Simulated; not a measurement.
# SmC2 (I4/mmm): single point with PBE

Aim: the single point of SmC2 with PBE.

Everything below comes from runs of the program. Logs are shortened: lines on timing, memory, paths and dates and some standing lists are left out, and cuts for length are marked.

## 1. The crystal as given

The structure is tetragonal, space group I4/mmm (No. 139). The conventional cell has a = 3.773 Å, b = 3.773 Å, c = 6.361 Å, α = 90.00°, β = 90.00°, γ = 90.00°. Around Sm (site symmetry 4/mmm) lie 10 C at 2.53 to 2.75 Å. C (site symmetry 4mm) has 1 C at 1.29 Å as nearest neighbours.

The cell comes from a database or a generator and needn't be the stable form of this composition.

## 2. Single point, PBE, collinear spin, ferromagnetic start

Input file input.yaml:

```yaml
crystal:
  lattice:
    - [-1.8865757328, 1.8865757328, 3.180447582]
    - [1.8865757328, -1.8865757328, 3.180447582]
    - [1.8865757328, 1.8865757328, -3.180447582]
  atoms:
    - { symbol: Sm, position: [0.0, 0.0, 0.0], spin: 6.5 }
    - { symbol: C, position: [0.39847388, 0.39847388, 0.0] }
    - { symbol: C, position: [0.60152612, 0.60152612, 0.0] }
hamiltonian:
  xc: pbe
  pseudopotentials: { kind: paw }
magnetization:
  spin_polarized: true
kpoints:
  mp_grid: { grid: [10, 10, 10] }
scf:
  occupations: { method: fermi_dirac, width: 0.05 }
output:
  forces: true
  stress: true
  eigenvalues: true
  write_density: true
  write_potential: true
  elf: true
  volumetric_format: npy
```

Potentials or basis: built-in PAW.

On the command line:

```bash
$ dft run input.yaml --threads 2 --pin off --max-ram 5120MiB --backend cpu --events-out ev --progress --plain --runs-dir out
```

The program printed:

```text
Warning: where this run starts from atoms, the 4f shell of Sm (site 0, from 0) starts with a moment of 5.22 μB, by Hund's first rule and in the place of the 6.50 μB that the deck gives it, the electrons of either spin spread evenly over its orbitals. The first iterations hold it so, then one of them chooses the order of the orbitals in the run's own bands; that SCF has its whole band count from the start. To start from spheres of the given moment, with no order chosen, type scf.initial_density.shell_occupations: []
Warning: RAYON_NUM_THREADS=2 ignored (pool sized by the plan → 2); use --threads N
Engine: dft, aarch64-unknown-linux-gnu
Pseudopotentials: kind: paw
Pseudopotential: Sm, paw, valence charge 16, recommended cutoff 420 eV (normal), Sm.paw
Pseudopotential: C, paw, valence charge 4, recommended cutoff 420 eV (normal), C.paw
Functional definition: PBE
  parameter kappa = 0.804
  parameter beta = 0.06672455060314922
  exchange = pbe_x(kappa = kappa, mu = beta*pi^2/3)
  correlation = pbe_c(beta = beta)
Crystal: 3 atoms, lattice volume = 45.279 Å³
Basis set: ecut = 420 eV, 879 PW (Γ), exchange–correlation on 60×60×60 points (8 copies of the dense FFT grid, shifted against one another)
Bands: 20, of which v1, the nominal top of the filled ones, is band 12 counted from 1 (11 counted from 0)
Symmetry: 16 space group operations
Space group: I4/mmm (ITA 139), of the structure as read, at distance tolerance 3.6e-5 Å
Magnetic group: BNS 139.531 (UNI 1191), of the structure as read, at distance tolerance 3.6e-5 Å
k-points: 102 of 1000
Non-local potential: Sm, projectors of the file, l = 0: 3, l = 1: 2, l = 2: 2, l = 3: 3
Non-local potential: C, projectors of the file, l = 0: 2, l = 1: 2, l = 2: 1
PAW form: soft (Blöchl's): semilocal exchange-correlation on the pseudo side does not see the compensation charge
PAW one-centre angular grid: Sm, 590 points (default); XC on 64 Gauss nodes
PAW one-centre angular grid: C, 110 points (default); XC on 64 Gauss nodes
Initial density: superposition of atomic densities (chi_scale 0.1, normalization cell, long waves kept (reshape's long-wave potential 0.00 eV rms))
Initial wavefunctions: pseudopotential atomic-orbital guess
Functional: x = pbe(κ = 0.804, μ = 0.2195149727645171), c = pbe(β = 0.06672455060314922)
SCF iter   1: F=—  HF=-8748.242983 eV  |F-HF|=—  |Δ(HF+E_count)|=         —  Δρ=4.32e-2 (↑4.32e-2 ↓3.90e-2)  dr2=2.56e0  dr2_m=6.27e-2  M=5.483 μB ∫|m|=5.499 μB  β_m=0.30  ethr=3.10e-3  ⟨swp⟩=5.6  Hψ=17899  notcnv=0
preconditioner: auto → Kerker (q_TF=auto, 2.454 Å⁻¹)  [metal: Δε(μ)=0.003 eV  Ē_g=11.114 eV  σ=0.050 eV  W_gap=0.02  n_scr=14 (ndim 8)  ℏωp=25.9 eV  f_vac=0.000  D(μ)=6.54/eV (n_scr^D=104)]
spin=Collinear: Kerker preconditioning applied to the charge; magnetization (m = ρ↑ − ρ↓) channel mixes plain (no charge-response kernel on spin).
SCF iter   2: F=—  HF=-8747.525973 eV  |F-HF|=—  |Δ(HF+E_count)|=   7.17e-1  Δρ=3.03e-2 (↑3.03e-2 ↓2.82e-2)  dr2=1.30e0  dr2_m=2.79e-2  M=5.502 μB ∫|m|=5.528 μB  β_m=0.62  ethr=3.10e-3  ⟨swp⟩=2.5  Hψ=8218  notcnv=0  defer=281
SCF iter   3: F=—  HF=-8746.782497 eV  |F-HF|=—  |Δ(HF+E_count)|=   7.43e-1  Δρ=9.36e-3 (↑9.36e-3 ↓5.03e-3)  dr2=1.04e-1  dr2_m=5.33e-3  M=5.582 μB ∫|m|=5.643 μB  β_m=0.68  ethr=3.10e-3  ⟨swp⟩=2.3  Hψ=7469  notcnv=0  defer=281
SCF iter   4: F=—  HF=-8746.590683 eV  |F-HF|=—  |Δ(HF+E_count)|=   1.92e-1  Δρ=3.49e-3 (↑3.49e-3 ↓2.60e-3)  dr2=2.39e-2  dr2_m=3.21e-4  M=5.604 μB ∫|m|=5.672 μB  β_m=0.84  ethr=4.32e-4  ⟨swp⟩=3.2  Hψ=9321  notcnv=0  defer=269
SCF iter   5: F=—  HF=-8746.546828 eV  |F-HF|=—  |Δ(HF+E_count)|=   4.39e-2  Δρ=1.47e-3 (↑1.47e-3 ↓9.48e-4)  dr2=2.83e-3  dr2_m=1.24e-4  M=5.630 μB ∫|m|=5.706 μB  β_m=0.92  ethr=9.95e-5  ⟨swp⟩=2.1  Hψ=7940  notcnv=0  defer=269
SCF iter   6: F=—  HF=-8746.546455 eV  |F-HF|=—  |Δ(HF+E_count)|=         —  Δρ=9.62e-3 (↑9.62e-3 ↓4.08e-4)  dr2=6.99e-3  dr2_m=9.65e-3  M=5.612 μB ∫|m|=5.693 μB  β_m=0.92  ethr=1.18e-5  ⟨swp⟩=2.0  Hψ=8688  notcnv=0  defer=268
[... 13 lines left out ...]
Symmetry: 8 space group operations
k-points: 171 of 1000
SCF iter   1: F=—  HF=-8748.242984 eV  |F-HF|=—  |Δ(HF+E_count)|=         —  Δρ=4.32e-2 (↑4.32e-2 ↓3.90e-2)  dr2=2.56e0  dr2_m=6.27e-2  M=5.483 μB ∫|m|=5.499 μB  β_m=0.30  ethr=3.10e-3  ⟨swp⟩=5.7  Hψ=29920  notcnv=0
spin=Collinear: Kerker preconditioning applied to the charge; magnetization (m = ρ↑ − ρ↓) channel mixes plain (no charge-response kernel on spin).
SCF iter   2: F=—  HF=-8747.525948 eV  |F-HF|=—  |Δ(HF+E_count)|=   7.17e-1  Δρ=3.03e-2 (↑3.03e-2 ↓2.82e-2)  dr2=1.30e0  dr2_m=2.79e-2  M=5.502 μB ∫|m|=5.528 μB  β_m=0.62  ethr=3.10e-3  ⟨swp⟩=2.5  Hψ=13769  notcnv=0  defer=471
SCF iter   3: F=—  HF=-8746.782607 eV  |F-HF|=—  |Δ(HF+E_count)|=   7.43e-1  Δρ=9.35e-3 (↑9.35e-3 ↓5.03e-3)  dr2=1.04e-1  dr2_m=5.33e-3  M=5.582 μB ∫|m|=5.643 μB  β_m=0.68  ethr=3.10e-3  ⟨swp⟩=2.3  Hψ=12529  notcnv=0  defer=471
SCF iter   4: F=—  HF=-8746.590745 eV  |F-HF|=—  |Δ(HF+E_count)|=   1.92e-1  Δρ=3.49e-3 (↑3.49e-3 ↓2.60e-3)  dr2=2.39e-2  dr2_m=3.22e-4  M=5.604 μB ∫|m|=5.672 μB  β_m=0.84  ethr=4.32e-4  ⟨swp⟩=3.2  Hψ=15522  notcnv=0  defer=452
SCF iter   5: F=—  HF=-8746.546815 eV  |F-HF|=—  |Δ(HF+E_count)|=   4.39e-2  Δρ=1.46e-3 (↑1.46e-3 ↓9.47e-4)  dr2=2.81e-3  dr2_m=1.23e-4  M=5.630 μB ∫|m|=5.706 μB  β_m=0.92  ethr=9.96e-5  ⟨swp⟩=2.1  Hψ=13322  notcnv=0  defer=452
SCF iter   6: F=—  HF=-8746.546455 eV  |F-HF|=—  |Δ(HF+E_count)|=         —  Δρ=1.13e-2 (↑1.13e-2 ↓4.39e-4)  dr2=8.32e-3  dr2_m=1.33e-2  M=5.608 μB ∫|m|=5.687 μB  β_m=0.92  ethr=1.17e-5  ⟨swp⟩=2.0  Hψ=14564  notcnv=0  defer=450
Mixer restart at iter 6: flushing history
iteration 6: the lowest order of the open f orbitals that was found in this iteration's bands is taken; no other order was found there
SCF iter   7: F=—  HF=-8746.596176 eV  |F-HF|=—  |Δ(HF+E_count)|=         —  Δρ=2.73e-3 (↑2.73e-3 ↓3.80e-4)  dr2=2.69e-3  dr2_m=7.48e-4  M=5.589 μB ∫|m|=5.664 μB  β_m=0.92  ethr=1.17e-5  ⟨swp⟩=2.1  Hψ=13235  notcnv=0  defer=450
Mixer restart at iter 7: flushing history
SCF iter   8: F=—  HF=-8746.597674 eV  |F-HF|=—  |Δ(HF+E_count)|=         —  Δρ=1.54e-3 (↑1.54e-3 ↓2.68e-4)  dr2=5.65e-4  dr2_m=2.60e-4  M=5.592 μB ∫|m|=5.666 μB  β_m=0.92  ethr=1.12e-5  ⟨swp⟩=2.2  Hψ=13759  notcnv=0  defer=449
Mixer restart at iter 8: flushing history
SCF iter   9: F=—  HF=-8746.598331 eV  |F-HF|=—  |Δ(HF+E_count)|=   6.57e-4  Δρ=1.17e-3 (↑1.17e-3 ↓1.18e-4)  dr2=5.36e-4  dr2_m=1.40e-4  M=5.588 μB ∫|m|=5.661 μB  β_m=0.73  ethr=2.35e-6  ⟨swp⟩=2.0  Hψ=13446  notcnv=0  defer=447
SCF iter  10: F=—  HF=-8746.597763 eV  |F-HF|=—  |Δ(HF+E_count)|=   5.67e-4  Δρ=4.80e-4 (↑4.80e-4 ↓6.89e-5)  dr2=4.81e-5  dr2_m=2.44e-5  M=5.591 μB ∫|m|=5.664 μB  β_m=0.87  ethr=2.23e-6  ⟨swp⟩=2.0  Hψ=12912  notcnv=0  defer=447
SCF iter  11: F=—  HF=-8746.597918 eV  |F-HF|=—  |Δ(HF+E_count)|=   1.55e-4  Δρ=2.20e-4 (↑2.20e-4 ↓2.91e-5)  dr2=1.58e-5  dr2_m=4.62e-6  M=5.591 μB ∫|m|=5.664 μB  β_m=0.93  ethr=2.01e-7  ⟨swp⟩=2.0  Hψ=12569  notcnv=0  defer=447
SCF iter  12: F=—  HF=-8746.597965 eV  |F-HF|=—  |Δ(HF+E_count)|=   4.74e-5  Δρ=1.05e-4 (↑1.05e-4 ↓2.59e-5)  dr2=3.07e-6  dr2_m=1.02e-6  M=5.592 μB ∫|m|=5.665 μB  β_m=0.97  ethr=6.58e-8  ⟨swp⟩=2.0  Hψ=11309  notcnv=0  defer=445
SCF iter  13: F=—  HF=-8746.597977 eV  |F-HF|=—  |Δ(HF+E_count)|=   1.13e-5  Δρ=6.48e-5 (↑6.48e-5 ↓1.00e-5)  dr2=1.83e-6  dr2_m=4.19e-7  M=5.591 μB ∫|m|=5.664 μB  β_m=0.98  ethr=1.28e-8  ⟨swp⟩=2.0  Hψ=10614  notcnv=0  defer=445
SCF iter  14: F=—  HF=-8746.597980 eV  |F-HF|=—  |Δ(HF+E_count)|=   3.01e-6  Δρ=2.62e-5 (↑2.62e-5 ↓6.63e-6)  dr2=5.29e-7  dr2_m=6.73e-8  M=5.591 μB ∫|m|=5.664 μB  β_m=0.99  ethr=7.63e-9  ⟨swp⟩=2.0  Hψ=10915  notcnv=0  defer=445
SCF iter  15: F=—  HF=-8746.597980 eV  |F-HF|=—  |Δ(HF+E_count)|=   2.00e-7  Δρ=4.04e-6 (↑4.04e-6 ↓2.64e-6)  dr2=1.73e-8  dr2_m=8.83e-10  M=5.591 μB ∫|m|=5.664 μB  β_m=1.00  ethr=2.20e-9  ⟨swp⟩=2.0  Hψ=11081  notcnv=0  defer=445
SCF iter  16: F=-8746.597980 eV  HF=-8746.597980 eV  |F-HF|=5.70e-8  |Δ(HF+E_count)|=   1.27e-8  Δρ=1.12e-5 (↑1.12e-5 ↓1.25e-6)  dr2=5.69e-8  dr2_m=1.31e-8  M=5.591 μB ∫|m|=5.664 μB  ethr=7.21e-11  ⟨swp⟩=8.7  Hψ=42727  notcnv=0
SCF 2 converged in 16 iterations: F = -8746.597980 eV  dr2 = 5.69e-8
SCF converged after 16 iterations
Magnetization: 5.5912 μB (14.7956 up, 9.2044 down)
Absolute magnetization: 5.6642 μB (∫|ρ↑−ρ↓|, with the PAW one-centre terms)
Spin contamination: 0.0379 ħ² per cell (⟨S²⟩ above its minimum at these occupations)
Per-site moments (μB) at R_I (Å): [(5.296169139813913, 1.0455433627123305), (-0.010068732108309613, 0.5327825297253391), (-0.010068732108309669, 0.5327825297253391)]
Free energy (F): -8746.597980 eV
Harris-Foulkes:  -8746.597980 eV  (|F-HF|=5.70e-8)
Internal energy: -8746.536344 eV  (E = F + TS)
E sigma→0 (E₀):  -8746.567162 eV
Entropy (-TS):   -0.061636 eV (-20.545 meV/atom)
Fermi energy:    11.218407 eV
--- Per-component energies (eV) ---
  E_band       = 19.226357
  E_kinetic    = 515.116729
  E_local      = -1621.852588  (includes V_loc(G=0)·N_el)
  E_nonlocal   = 445.534121
  E_hartree    = 607.758419
  E_xc         = -274.811644
  E_vxc        = -314.495749  (∫ρ·V_xc dr)
  E_paw        = -6417.898570  (= ΣΔE_a)
  E_vpaw       = -220.582785  (= ΣTr[D̂ρ^β])
  E_aug_tail   = 0.000013  (compensation charges beyond the density's cutoff)
  E_ewald      = -2000.382823
  E_smearing   = -0.061636  (= −TS)
  E_closure    = 0.000000  (closes the sum)
  Σ components = -8746.597980   (vs F -8746.597980, Δ=0.00e0)
--- Forces (eV/Å), atoms counted from 1 ---
  atom   1  Sm     0.00000000     0.00000000     0.00000000
  atom   2  C      0.00000000     0.00000000     0.60342423
  atom   3  C      0.00000000     0.00000000    -0.60342423
  max |Σ_I F_I| component: 1.11e-16 eV/Å
--- Stress (GPa, compression-positive) ---
        5.163284       0.000000       0.000000
        0.000000       4.799172       0.000000
        0.000000       0.000000       2.051400
  P = ⅓ Tr σ = 4.0046 GPa (40.046 kbar)
--- Band table (eV; the first three rows and the last of 342) ---
  k-point 0 ↑: bands = ["-28.4332", "-7.8261", "-7.8241", "-7.7608", "-3.5170", "6.3355", "6.6493", "8.2554", "8.2900", "10.8223", "10.8228", "10.9509", "11.0236", "11.2741", "11.5012", "11.5053", "11.6061", "11.6166", "12.4598", "14.5151"]
  k-point 1 ↑: bands = ["-28.4274", "-7.9292", "-7.8575", "-7.7732", "-3.3375", "6.3366", "6.5372", "7.8567", "8.2152", "10.7983", "10.8057", "10.8080", "10.9479", "11.1248", "11.3689", "11.4258", "11.4437", "12.2857", "13.0793", "14.8947"]
  k-point 2 ↑: bands = ["-28.4124", "-8.1311", "-7.9414", "-7.8062", "-3.0304", "6.2385", "6.3401", "7.4752", "8.1306", "10.3248", "10.7505", "10.7728", "10.9160", "11.0071", "11.2406", "11.2999", "11.4130", "13.6776", "14.4241", "15.3650"]
  k-point 170 ↓: bands = ["-25.9464", "-6.5409", "-6.0869", "-6.0866", "-3.2767", "5.6320", "8.1554", "8.1677", "9.0807", "11.7717", "14.2099", "14.6671", "14.7462", "14.7871", "14.8133", "14.9319", "15.1979", "16.0401", "16.0490", "16.8527"]
```

It took 48 s on 2 threads of Arm Neoverse V2, shared host; peak memory 0.52 GiB.

What came out:

```yaml
Free_energy: -8746.5980 eV
Pressure: 4.0 GPa
Band_gap_on_the_k_mesh: none (metal or under the smearing width)
Net_moment: 5.59 μB per cell
Absolute_moment: 5.66 μB per cell
Site_moments: Sm +5.30; C -0.01 μB
```

Caveat: the magnetic or orbital state may not be the lowest; spin-orbit coupling is left out, which moves the levels of the heavy elements; without U or exact exchange the f levels are misplaced, which can close gaps and shift moments and volumes.
